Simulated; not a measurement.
**YTe: a hydrostatic pressure series**

The task here is to estimate one member of a computed series from the others.

Program: an electronic-structure code. Level of theory: DFT PBE, scalar-relativistic, plane waves, PAW. These are calculated values, not measurements.

1 further run of the same task is left out (set aside as unsound or not needed).

## The structure to begin with

The structure is cubic, space group Fm-3m (No. 225). Conventional cell: a = 6.168 Å, b = 6.168 Å, c = 6.168 Å, α = 90.00°, β = 90.00°, γ = 90.00°. Y (site symmetry m-3m) is surrounded by 6 Te at 3.08 Å. Te (site symmetry m-3m) has 6 Y at 3.08 Å as nearest neighbours.

As a file:

```xyz
2
Lattice="0.0000 3.0840 3.0840 3.0840 0.0000 3.0840 3.0840 3.0840 0.0000" Properties=species:S:1:pos:R:3 pbc="T T T"
Y     0.0000    0.0000    0.0000
Te    3.0840    3.0840    3.0840
```

This cell was relaxed beforehand with the same method: volume 29.33 Å³/atom, gap on the mesh none (metal).

The first run:

input.yaml reads:

```yaml
crystal:
  lattice:
    - [0.0, 3.1132798225, 3.1132798225]
    - [3.1132798225, 0.0, 3.1132798225]
    - [3.1132798225, 3.1132798225, 0.0]
  atoms:
    - { symbol: "Y", position: [0.0, 0.0, 0.0] }
    - { symbol: Te, position: [0.5, 0.5, 0.5] }
basis:
  ecutwfc: 420
kpoints:
  mp_grid: { grid: [12, 12, 12] }
hamiltonian:
  xc: pbe
scf:
  occupations: { method: gaussian, width: 0.1 }
output:
  forces: true
  stress: true
  eigenvalues: true
relax:
  adjacent_minimum: "off"
  f_tol: 0.008
  max_steps: 50
  cell: { stress_tol: 0.08, p_target: -3.0 }
```

Among the steps run: -3 GPa; 3 GPa; 8 GPa; 15 GPa; Relaxing at 30 GPa; Relaxing at 60 GPa.

One of the session's tables, all rows but one given; the rest of the session is left out.

It belongs to the step «Volume, cell and gap against pressure». Lengths are those of the vectors of the cell that was run:

| P (GPa) | V (Å³/atom) | a (Å) | b (Å) | c (Å) | ΔH (eV/atom) |
| --- | --- | --- | --- | --- | --- |
| -3 | 31.00 | 4.442 | 4.442 | 4.442 | -0.564 |
| 0 | 29.33 | 4.361 | 4.361 | 4.361 | 0.000 |
| 3 | 28.08 | 4.299 | 4.299 | 4.299 | 0.537 |
| 8 | 26.46 | 4.214 | 4.214 | 4.214 | 1.387 |
| 15 | 24.80 | 4.124 | 4.124 | 4.124 | 2.504 |
| 30 | ? | ? | ? | ? | ? |
| 60 | 19.52 | 3.808 | 3.808 | 3.808 | 8.606 |

**Question.** Estimate the row for P (GPa) = 30.

Worked estimate for «V (Å³/atom)». A straight line through the neighbours (15, 24.80) and (60, 19.52) gives 24.80 + (19.52 − 24.80) × (30 − 15) / (60 − 15) = 23.04; a parabola fitted to 3 rows on both sides gives 22.00.

**Answer.** V (Å³/atom): 22.38; a (Å): 3.985; b (Å): 3.985; c (Å): 3.985; ΔH (eV/atom): 4.704. In «V (Å³/atom)» the line misses by +0.66 and the parabola by -0.38.

ΔH is E + PV over the energy at zero pressure; a, b and c are the vectors of the computed cell. 

Run times: 7 timed runs behind this (inputs of 2 atoms) took 9.7 to 28 s of wall time each (median 18 s), on 1 to 2 threads of Arm Neoverse V2 (where recorded). Of these: PBE cell relaxation, 9.7 s on 2 threads. Some hosts were shared, and the program was a development build.
